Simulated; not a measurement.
The following input was run with an electronic-structure code.

```yaml
crystal:
  lattice:
    - [4.51, 0.0, 0.0]
    - [-2.255, 3.9057745711, 0.0]
    - [0.0, 0.0, 5.5]
  atoms:
    - { symbol: Ti, position: [0.3333333333, 0.6666666667, 0.75] }
    - { symbol: Ti, position: [0.6666666667, 0.3333333333, 0.25] }
    - { symbol: Ti, position: [0.0, 0.0, 0.0] }
    - { symbol: Ti, position: [0.0, 0.0, 0.5] }
    - { symbol: Ga, position: [0.3333333333, 0.6666666667, 0.25] }
    - { symbol: Ga, position: [0.6666666667, 0.3333333333, 0.75] }
basis:
  ecutwfc: 420
kpoints:
  mp_grid: { grid: [6, 6, 4] }
hamiltonian:
  xc: pbe
scf:
  occupations: { method: gaussian, width: 0.1 }
output:
  forces: true
  stress: true
  eigenvalues: true
```

Command:
```bash
dft run input.yaml --threads 4 --pin off --max-ram 9216MiB --backend cpu --events-out ev --progress --plain --runs-dir out
```

All numbers below come from DFT PBE, scalar-relativistic, plane waves, PAW.

From the run's log, abridged:

```
Pseudopotentials: kind: paw
Pseudopotential: Ti, paw, valence charge 12, recommended cutoff 420 eV (normal)
Pseudopotential: Ga, paw, valence charge 13, recommended cutoff 420 eV (normal)
Functional definition: PBE
Crystal: 6 atoms, lattice volume = 96.883 Å³
Basis set: ecut = 420 eV, 1873 PW (Γ), exchange–correlation on 64×64×80 points (8 copies of the dense FFT grid, shifted against one another)
Bands: 45, of which v1, the nominal top of the filled ones, is band 37 counted from 1 (36 counted from 0)
Symmetry: 24 space group operations
Space group: P63/mmc (ITA 194), of the structure as read, at distance tolerance 4.6e-5 Å
k-points: 21 of 144
Initial density: superposition of atomic densities (neutral atoms: chi_scale 0, normalization atom), corrected by the library's trained network
Initial wavefunctions: pseudopotential atomic-orbital guess
Functional: x = pbe(κ = 0.804, μ = 0.21951497), c = pbe(β = 0.06672455)
SCF iter   1: F=—  HF=-17567.158439 eV  |F-HF|=—  |Δ(HF+E_count)|=         —  Δρ=8.34e-3  dr2=1.07e-1  ethr=1.77e-3  ⟨swp⟩=5.8  Hψ=3734  notcnv=0
SCF iter   2: F=—  HF=-17567.151156 eV  |F-HF|=—  |Δ(HF+E_count)|=   7.28e-3  Δρ=3.43e-3  dr2=1.58e-2  ethr=1.45e-4  ⟨swp⟩=1.0  Hψ=1113  notcnv=0
SCF iter   3: F=—  HF=-17567.150502 eV  |F-HF|=—  |Δ(HF+E_count)|=   6.55e-4  Δρ=7.45e-4  dr2=2.74e-4  ethr=2.14e-5  ⟨swp⟩=2.0  Hψ=1030  notcnv=0
SCF iter   4: F=—  HF=-17567.150562 eV  |F-HF|=—  |Δ(HF+E_count)|=   6.01e-5  Δρ=3.48e-4  dr2=6.98e-5  ethr=3.71e-7  ⟨swp⟩=2.0  Hψ=1333  notcnv=0
SCF iter   5: F=—  HF=-17567.150452 eV  |F-HF|=—  |Δ(HF+E_count)|=   1.10e-4  Δρ=8.42e-5  dr2=4.60e-6  ethr=9.43e-8  ⟨swp⟩=2.0  Hψ=1274  notcnv=0
SCF iter   6: F=—  HF=-17567.150453 eV  |F-HF|=—  |Δ(HF+E_count)|=   6.10e-7  Δρ=2.76e-5  dr2=5.95e-7  ethr=6.21e-9  ⟨swp⟩=2.5  Hψ=1598  notcnv=0
SCF iter   7: F=-17567.150453 eV  HF=-17567.150453 eV  |F-HF|=1.45e-8  |Δ(HF+E_count)|=   3.65e-8  Δρ=8.87e-6  dr2=5.79e-8  ethr=1.35e-10  ⟨swp⟩=9.3  Hψ=3834  notcnv=0
SCF 1 converged in 7 iterations: F = -17567.150453 eV  dr2 = 5.79e-8
SCF converged after 7 iterations
Free energy (F): -17567.150453 eV
Harris-Foulkes:  -17567.150453 eV  (|F-HF|=1.45e-8)
Internal energy: -17567.116416 eV  (E = F + TS)
E sigma→0 (E₀):  -17567.133434 eV
Entropy (-TS):   -0.034037 eV (-5.673 meV/atom)
Fermi energy:    13.305417 eV
--- Per-component energies (eV) ---
  E_band       = -588.897091
  E_kinetic    = 1325.638784
  E_local      = -6462.442359  (includes V_loc(G=0)·N_el)
  E_nonlocal   = 877.571896
  E_hartree    = 2887.900488
  E_xc         = -531.994239
  E_vxc        = -609.004617  (∫ρ·V_xc dr)
  E_paw        = -8162.742844  (= ΣΔE_a)
  E_vpaw       = -1496.467642  (= ΣTr[D̂ρ^β])
  E_aug_tail   = 0.000236  (compensation charges beyond the density's cutoff)
  E_ewald      = -7501.048378
  E_smearing   = -0.034037  (= −TS)
--- Forces (eV/Å), atoms counted from 1 ---
  atom   1  Ti     0.00000000     0.00000000     0.00000000
  atom   2  Ti     0.00000000     0.00000000     0.00000000
  atom   3  Ti     0.00000000     0.00000000     0.00000000
  atom   4  Ti     0.00000000     0.00000000     0.00000000
  atom   5  Ga     0.00000000     0.00000000     0.00000000
  atom   6  Ga     0.00000000     0.00000000     0.00000000
--- Stress (GPa, compression-positive) ---
        1.021868       0.000000       0.000000
        0.000000       1.021868       0.000000
        0.000000       0.000000      -0.566284
  P = ⅓ Tr σ = 0.4925 GPa (4.925 kbar)
--- Band table (eV; the first three rows and the last of 21) ---
  k-point 0: bands = ["-43.3041", "-43.2735", "-43.1710", "-43.1208", "-19.7310", "-19.6608", "-19.6608", "-19.6325", "-19.6016", "-19.5510", "-19.5510", "-19.4055", "-19.4055", "-19.3490", "-19.3490", "-19.1430", "-0.7448", "-0.7444", "-0.7222", "-0.7222", "-0.7053", "-0.7053", "-0.7002", "-0.7002", "-0.6674", "-0.6674", "4.5865", "7.7374", "10.1619", "10.8193", "10.8193", "12.1147", "12.2442", "12.2442", "12.4646", "12.4646", "12.7887", "12.7887", "14.7704", "14.7704", "15.1054", "15.7678", "15.8500", "15.8500", "15.8613"]
  k-point 1: bands = ["-43.2985", "-43.2770", "-43.1648", "-43.1293", "-19.6627", "-19.6469", "-19.6469", "-19.6131", "-19.6082", "-19.5708", "-19.5708", "-19.3936", "-19.3936", "-19.3551", "-19.3551", "-19.2302", "-0.7373", "-0.7372", "-0.7182", "-0.7182", "-0.7072", "-0.7072", "-0.6959", "-0.6959", "-0.6719", "-0.6719", "4.9142", "7.0302", "10.6852", "10.9136", "10.9136", "11.7095", "11.7095", "12.2802", "12.8375", "12.8375", "12.8575", "12.8575", "14.4864", "15.0386", "15.0386", "15.6080", "15.8033", "15.8033", "15.8637"]
  k-point 2: bands = ["-43.2867", "-43.2867", "-43.1482", "-43.1482", "-19.6242", "-19.6242", "-19.6114", "-19.6114", "-19.6114", "-19.6114", "-19.4360", "-19.4360", "-19.3719", "-19.3719", "-19.3719", "-19.3719", "-0.7299", "-0.7299", "-0.7118", "-0.7118", "-0.7118", "-0.7118", "-0.6839", "-0.6839", "-0.6839", "-0.6839", "5.8241", "5.8241", "11.2071", "11.2071", "11.2071", "11.2071", "11.7372", "11.7372", "12.9490", "12.9490", "12.9490", "12.9490", "14.6052", "14.6052", "15.5989", "15.5989", "15.5989", "15.5989", "15.9537"]
  k-point 20: bands = ["-43.2754", "-43.2754", "-43.1593", "-43.1593", "-19.7178", "-19.7178", "-19.6166", "-19.6166", "-19.5706", "-19.5706", "-19.4439", "-19.4439", "-19.3735", "-19.3735", "-19.3140", "-19.3140", "-0.7238", "-0.7238", "-0.7181", "-0.7181", "-0.7120", "-0.7120", "-0.6970", "-0.6970", "-0.6871", "-0.6871", "7.2247", "7.2247", "9.8281", "9.8281", "10.6493", "10.6493", "12.1571", "12.1571", "13.3183", "13.3183", "13.3557", "13.3557", "13.8833", "13.8833", "14.5617", "14.5617", "15.3164", "15.3164", "15.5122"]
```

Self-consistency was reached.

It took 2.2 s on 4 threads of Intel(R) Xeon(R) Platinum 8259CL CPU @ 2.50GHz (Skylake/Cascade Lake) (shared host), peak memory 0.53 GiB.

The k mesh is coarse.